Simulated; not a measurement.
A crystal relaxed with r2SCAN+rVV10 in a plane-wave code has space group C2/m (No. 12) and a = 21.121 Å, b = 4.029 Å, c = 12.228 Å, β = 119.3°.

```
atom  site       x       y       z
  Cd    4i  0.1509  0.5000  0.4514
  Sb    4i  0.9540  0.0000  0.2175
  Sb    4i  0.2950  0.0000  0.9084
  Se    4i  0.0388  0.5000  0.2149
  Se    4i  0.6003  0.5000  0.0260
  Se    4i  0.8208  0.5000  0.1383
  Xx    4i  0.8953  0.0000  0.4542
  Xx    4i  0.2885  0.5000  0.6490
```

With r2SCAN the valence top lies at k = (0.188, 0.188, 0.266) and the conduction bottom at k = (0.286, 0.286, 0.409), 1.34 eV higher; the smallest vertical gap, at k = (0.286, 0.286, 0.409), is 1.39 eV. With HSE06 the valence top lies at k = (0.188, 0.188, 0.266) and the conduction bottom at k = (0.286, 0.286, 0.409), 1.65 eV higher; the smallest vertical gap, at k = (0.286, 0.286, 0.409), is 1.71 eV. With PBE0 the valence top lies at k = (0.188, 0.188, 0.266) and the conduction bottom at k = (0.286, 0.286, 0.409), 2.26 eV higher; the smallest vertical gap, at k = (0.286, 0.286, 0.409), is 2.32 eV. Meshes: r2SCAN 6×6×4, HSE06 4×4×2, PBE0 4×4×2.

Problem. Which element is Xx?
A. Cl
B. Br
C. H
D. I

Solution. B. Xx is Br: a 16-atom cell of CdSb₂Se₃Br₂ (C2/m) from a materials database. Around Cd lie 1 Se at 2.69 Å and 5 Br at 2.72–2.96 Å; around Sb lie 3 Se at 2.61–2.71 Å; around Sb lie 5 Se at 2.59–3.00 Å; around Se lie 1 Cd at 2.69 Å and 2 Sb at 2.71 Å; around Se lie 3 Sb at 2.61–2.80 Å; around Se lie 3 Sb at 2.59–3.00 Å; around Br lie 2 Cd at 2.73 Å; around Br lie 3 Cd at 2.72–2.96 Å.

(Simulation; spin polarisation is off.)

Spin-orbit coupling is left out, which matters wherever the heavy atoms make up the band edges.

Where an edge lies off the special points, it is a point of the mesh or the k point where a search put PBE's edge or least direct gap, reused for the other functionals, whose own edges may lie a little apart.

Coordinates of k points refer to the reciprocal vectors of the primitive cell of the runs.

The meshes of the hybrids are coarse, so their gaps aren't converged to the digits shown.

Time and hardware: 6 timed runs behind this (inputs of 16 atoms) needed 17 s to 6.4 min of wall time each (median 96 s), on one NVIDIA H100 GPU, with 2 threads of AMD EPYC 7R13 (Zen 3). Among them: r2SCAN single point, 17 s; PBE band structure, 19 s; r2SCAN+rVV10 relaxation, 75 s; HSE06 single point, 6 min; PBE0 single point, 6.4 min. The times give a sense of scale, and aren't a controlled comparison. The hosts were shared, so the times are rough. The program was a development build.
